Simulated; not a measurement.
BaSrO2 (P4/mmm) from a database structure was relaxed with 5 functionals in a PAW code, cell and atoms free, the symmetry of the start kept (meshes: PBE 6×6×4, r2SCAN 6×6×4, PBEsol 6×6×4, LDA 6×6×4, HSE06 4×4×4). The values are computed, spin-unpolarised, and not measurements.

The PBEsol result:
```cif
data_structure
_symmetry_space_group_name_H-M 'P4/mmm'
_symmetry_Int_Tables_number 123
_cell_length_a 3.7674
_cell_length_b 3.7674
_cell_length_c 5.3223
_cell_angle_alpha 90.000
_cell_angle_beta 90.000
_cell_angle_gamma 90.000
_cell_volume 75.54
loop_
_atom_site_label
_atom_site_type_symbol
_atom_site_symmetry_multiplicity
_atom_site_Wyckoff_symbol
_atom_site_fract_x
_atom_site_fract_y
_atom_site_fract_z
_atom_site_occupancy
Ba1 Ba 1 d 0.50000 0.50000 0.50000 1
Sr1 Sr 1 a 0.00000 0.00000 0.00000 1
O1 O 1 c 0.50000 0.50000 0.00000 1
O2 O 1 b 0.00000 0.00000 0.50000 1
```

The symmetry is P4/mmm (No. 123, tetragonal); a = 3.767 Å, c = 5.322 Å in the conventional setting, 18.89 Å³ an atom. Around Ba lie 6 O at 2.66 Å; around Sr lie 6 O at 2.66 Å; around O lie 2 Ba at 2.66 Å and 4 Sr at 2.66 Å; around O lie 2 Sr at 2.66 Å and 4 Ba at 2.66 Å.

Problem. How does the cell change with HSE06?

Solution. a = 3.793 Å, c = 5.358 Å; the volume differs by +2.1 % from PBEsol's. Ba is surrounded by 6 O at 2.68 Å; Sr is surrounded by 6 O at 2.68 Å; O is surrounded by 2 Ba at 2.68 Å and 4 Sr at 2.68 Å (further sites aren't listed).

Problem. What lattice does LDA give?

Solution. a = 3.727 Å, c = 5.266 Å; the volume differs by -3.2 % from PBEsol's. Around Ba lie 6 O at 2.63–2.64 Å; around Sr lie 6 O at 2.63–2.64 Å; around O lie 2 Ba at 2.63 Å and 4 Sr at 2.64 Å (further sites aren't listed).

Problem. Held at the r2SCAN cell, what mean stress do LDA and PBE find, and does its sign point to their own minimum?

Solution. Yes. LDA -4.72 GPa, and its relaxed volume is -5.6 % from r2SCAN's; PBE +1.38 GPa, and its relaxed volume is +1.8 % from r2SCAN's. Compression counts positive, so a positive stress asks for a larger cell.

Wall time of the runs with 4 atoms in the input: LDA single point, 2.5 s; PBE band structure, 4 s; LDA relaxation, 8.6 s; PBEsol relaxation, 9.2 s; PBE relaxation, 11 s; r2SCAN relaxation, 16 s; HSE06 relaxation, 74 s. They ran on 2 threads of Arm Neoverse V2. Launch command: `dft run input.yaml --threads 2 --pin off --max-ram 2211MiB --backend cpu --events-out ev --progress --plain --runs-dir out`. This isn't a like-for-like benchmark. The hosts were shared with other jobs. The program was a development build.
